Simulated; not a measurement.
# Ba2Cu3Cl2O4 under changes of volume

One of the cells (19.104 Å³/atom); the others are scaled copies at fixed shape and fractional positions:

```
Ba Cu Cl O
1.0
    -2.75850    2.75850    6.90400
     2.75850   -2.75850    6.90400
     2.75850    2.75850   -6.90400
Ba Cu Cl O
2 3 2 4
Direct
  0.64000 0.64000 0.00000
  0.36000 0.36000 0.00000
  0.00000 0.00000 0.00000
  0.00000 0.50000 0.50000
  0.50000 0.00000 0.50000
  0.25000 0.75000 0.50000
  0.75000 0.25000 0.50000
  0.75000 0.25000 0.00000
  0.75000 0.75000 0.50000
  0.25000 0.75000 0.00000
  0.25000 0.25000 0.50000
```

| Quantity | Value |
| --- | --- |
| Program | unnamed code |
| Functional | PBE |
| Potentials or basis | built-in PAW |
| Cutoff | 420 eV (not typed: the program's choice for these potentials) |
| k mesh | 7 × 7 × 7 |
| Occupations | fermi-dirac, width 0.05 eV |
| Spin | no spin polarisation |

```tsv
volume (Å³/atom)	energy over the lowest point (meV/atom)	pressure (GPa)	largest force (eV/Å)
17.957	36.98	7.8	0.552
18.339	20.95	5.7	0.440
18.721	9.78	3.7	0.426
19.104	?	?	?
19.486	0.00	0.5	0.535
19.868	0.52	-0.9	0.581
20.250	4.18	-2.1	0.623
```

What does the run at 19.104 Å³/atom give?

Energy over the lowest point 2.94 meV/atom; pressure 2.0 GPa; largest force 0.483 eV/Å.

Worked out: A Birch-Murnaghan fit of order 3 (a polynomial in V^(-2/3)) to the other rows has its minimum at 19.61 Å³/atom with B0 = V·E''(V) = 72 GPa and B' = 4.7 at fixed shape and positions, which overstates the stiffness. It gives 2.93 meV/atom at 19.104 Å³/atom, against the run's 2.94, and -dE/dV = 2.0 GPa, against 2.0.

Energies are extrapolated to zero smearing.

Caveats: an odd number of electrons without spin polarisation forces a metal; a magnetic or distorted state may lie lower; the run has no spin polarisation.

Cost: 7 timed runs behind this (PBE single point; inputs of 11 atoms) took 12 to 20 s of wall time each (median 13 s), on 4 threads of Arm Neoverse V1. Launch command: `dft run input.yaml --threads 4 --pin off --max-ram 11264MiB --backend cpu --events-out ev --progress --plain --runs-dir out`. The hosts were shared with other jobs. The program was a development build.
